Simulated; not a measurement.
Method: DFT PBE, scalar-relativistic, plane waves, PAW. All cells share a 420 eV cutoff and Γ-centred k meshes spaced at most about 0.3 Å⁻¹ (about 0.25 or finer for metals, 2π included). No spin polarisation.

Each guess is relaxed in cell and atoms at zero pressure, on a coarse mesh first where it starts far from rest and then on a converged one. The steps can't lower the symmetry of the start, but it can rise. Energies are static (0 K, no zero-point motion).

This guess for KTeF5 isn't its lowest structure:

```xyz
7
Lattice="4.0391 0.0000 0.0000 0.0000 4.0391 0.0000 0.0000 0.0000 7.2056" Properties=species:S:1:pos:R:3 pbc="T T T"
K     2.0195    2.0195    0.0000
Te    0.0000    0.0000    3.6028
F     0.0000    2.0195    2.0954
F     0.0000    2.0195    5.1102
F     2.0195    0.0000    2.0954
F     2.0195    0.0000    5.1102
F     0.0000    0.0000    0.0000
```

Question: What does it relax into?

Answer: P4/mmm at 16.8 Å³/atom → P4/mmm at 15.0 Å³/atom. Conventional cell: a = 3.766 Å, c = 7.393 Å. K has 4 F at 2.66 Å and 8 F at 3.12 Å; Te is surrounded by 8 F at 2.24 Å; F on a site of symmetry 2mm has 2 Te at 2.24 Å, 1 F at 2.41 Å, 4 F at 2.66 Å, 2 F at 3.12 Å and 2 K at 3.12 Å; F on a site of symmetry 4/mmm has 4 K at 2.66 Å and 8 F at 3.12 Å.

```
CELL_PARAMETERS angstrom
3.76595 0.00000 0.00000
0.00000 3.76595 0.00000
0.00000 0.00000 7.39280
ATOMIC_POSITIONS crystal
K 0.50000 0.50000 0.00000
Te 0.00000 0.00000 0.50000
F 0.00000 0.50000 0.33670
F 0.00000 0.50000 0.66330
F 0.50000 0.00000 0.33670
F 0.50000 0.00000 0.66330
F 0.00000 0.00000 0.00000
```

Question: Compare it with the lowest KTeF5 structure at this level.

Answer: It lies 0.34 eV/atom above the lowest of the 3 forms computed, a structure that the Crystallography Open Database (COD) lists. Space group Pbcm (No. 57), orthorhombic, a = 4.923 Å, b = 9.551 Å, c = 11.570 Å. K is surrounded by 4 F at 2.75–2.77 Å and 6 F at 2.97–3.06 Å; Te has 5 F at 1.92–2.01 Å; around F on a site of symmetry m lie 1 Te at 1.92 Å, 4 F at 2.53 Å and 2 K at 2.97 Å; F on a site of symmetry 1 is surrounded by 1 Te at 2.01 Å, 1 F at 2.53 Å, 2 F at 2.75–2.85 Å, 1 K at 2.77 Å and 1 K at 3.06 Å; 1 more site not described. That form has 19.4 Å³/atom and a gap of 5.26 eV on its mesh; the guess's end has none. Counting F atoms around K and Te (those within 1.25 times the shortest such distance or 1.15 times the sum of covalent radii; a plus sign parts nearer from farther groups), the guess's end has K 4+8, Te 8 and the lowest form has K 10, Te 5. Shaken at random and relaxed again, the guess's end falls into a cell with space group Amm2 (No. 38), 0.34 eV/atom lower, so it is a saddle point or a shallow minimum.

Spin–orbit coupling, which can matter for Te, is left out. Kohn–Sham gaps at this level usually fall short of measured ones. The missing spin–orbit coupling can work the other way here. The zero gap of P4/mmm may come from the functional, which often closes small gaps. Some structure types and database cells were kept out of the candidates from the start, so a known form may be missing.
